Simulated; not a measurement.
# LaP: a single-point run

Aim: a sound single-point run of LaP. The structure is shown as the input types it.

Computed with an electronic-structure code (density functional or hybrid calculation with the settings of its input, plane waves (as first typed), unless a step's input says otherwise).

4 further runs of the same task are left out: 1 for a known fault of the program, 3 that didn't finish.

**1. The system as given**

The structure is cubic, space group Fm-3m (No. 225). The conventional cell has a = 6.075 Å, b = 6.075 Å, c = 6.075 Å, α = 90.00°, β = 90.00°, γ = 90.00°. La (site symmetry m-3m) has 6 P at 3.04 Å as nearest neighbours. Around P (site symmetry m-3m) lie 6 La at 3.04 Å.

Structure file:

```xyz
2
Lattice="0.0000 3.0374 3.0374 3.0374 0.0000 3.0374 3.0374 3.0374 0.0000" Properties=species:S:1:pos:R:3 pbc="T T T"
La    0.0000    0.0000    0.0000
P     3.0374    3.0374    3.0374
```

**2. Input and run**

input.yaml

```yaml
crystal:
  lattice:
    - [0.0, 3.0374387279, 3.0374387279]
    - [3.0374387279, 0.0, 3.0374387279]
    - [3.0374387279, 3.0374387279, 0.0]
  atoms:
    - { symbol: La, position: [0.0, 0.0, 0.0] }
    - { symbol: P, position: [0.5, 0.5, 0.5] }
kpoints:
  mp_grid: { grid: [4, 4, 4] }
hamiltonian:
  xc: hse06
scf:
  occupations: { method: fermi_dirac, width: 0.02 }
  n_extra_bands: 4
  max_iter: 69
output:
  forces: true
  stress: true
  eigenvalues: true
basis:
  ecutrho_ratio: 1
```

Started as:

```
$ dft run input.yaml --threads 4 --pin off --max-ram 3686MiB --backend cpu --events-out ev --progress --plain --runs-dir out
```

Q: Will this input give a usable result? If not, why, and what should change?

This run ends as converged, with warnings (cutoff below recommended, stress exchange threshold loose, stress scf threshold loose). Its log warns: «basis.ecutrho_ratio = 1 (ecutrho = 420 eV) is below the records' recommended 1680 eV»

In the input, basis.ecutrho_ratio is 1. The density grid can't hold the products of the orbitals.

Run again and compare: delete basis.ecutrho_ratio (the default then holds).

Of two timed runs behind this (inputs of 2 atoms), the shorter took 3.7 s of wall time and the longer 4.7 s, on 4 threads (processor not recorded). Of these: HSE06 single point, 4.7 s. The program was a development build.
